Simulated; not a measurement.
LuPO4: field gradients at two levels of theory

Cell: a COD entry (listed for 1273 K) whose atoms were relaxed with PBE, the cell held.

```cif
data_LuPO4
_symmetry_space_group_name_H-M 'I4_1/amd:1'
_symmetry_Int_Tables_number 141
_cell_length_a 6.8295
_cell_length_b 6.8295
_cell_length_c 5.9981
_cell_angle_alpha 90.000
_cell_angle_beta 90.000
_cell_angle_gamma 90.000
loop_
_atom_site_label
_atom_site_type_symbol
_atom_site_symmetry_multiplicity
_atom_site_Wyckoff_symbol
_atom_site_fract_x
_atom_site_fract_y
_atom_site_fract_z
Lu Lu 4 a 0.0000 0.5000 0.2500
P P 4 b 0.0000 0.0000 0.5000
O O 16 h 0.0000 0.1768 0.3372
```

One atom of each set is listed; the run and its k-mesh use a cell of 12 atoms with edges of 5.68, 5.68, 5.68 Å.

First run. All values are calculated (DFT, PBE, plane waves and PAW, scalar-relativistic, 420 eV cutoff, Γ-centred 5×5×5 k-points, Fermi–Dirac smearing 0.02 eV), not measured.

```json
{"site": "Lu", "V_zz (10²¹ V/m²)": "-3.98", "η": "0.00"}
{"site": "P", "V_zz (10²¹ V/m²)": "-0.65", "η": "0.00"}
{"site": "O", "V_zz (10²¹ V/m²)": "9.36", "η": "0.21"}
```

Second run. The same atoms and settings, except that the gradients are read without the response of the frozen cores to their surroundings (frozen_core: stored), which the first run includes.

Task: Given the first result, estimate the second.

Result: 

```csv
site,V_zz,η,change of V_zz
Lu,-3.93,0.00,+0.05
P,-0.83,0.00,-0.18
O,9.65,0.21,+0.29
```

The largest change of V_zz is on O, from 9.36 to 9.65. In per cent, |V_zz| changes by -1 on Lu, +28 on P, +3 on O (all sites that start above 0.5).

Without spin–orbit coupling the gradients at and beside Lu can be off by some per cent, at some sites by more.

Run times: of two timed runs behind this (inputs of 12 atoms), the shorter needed 20 s of wall time and the longer 51 s, on one thread of Arm Neoverse V1. Launch command: `dft run input.yaml --threads 1 --pin off --max-ram 2560MiB --backend cpu --events-out ev --progress --plain --runs-dir out`. The hosts were shared with other jobs. The program was a development build.
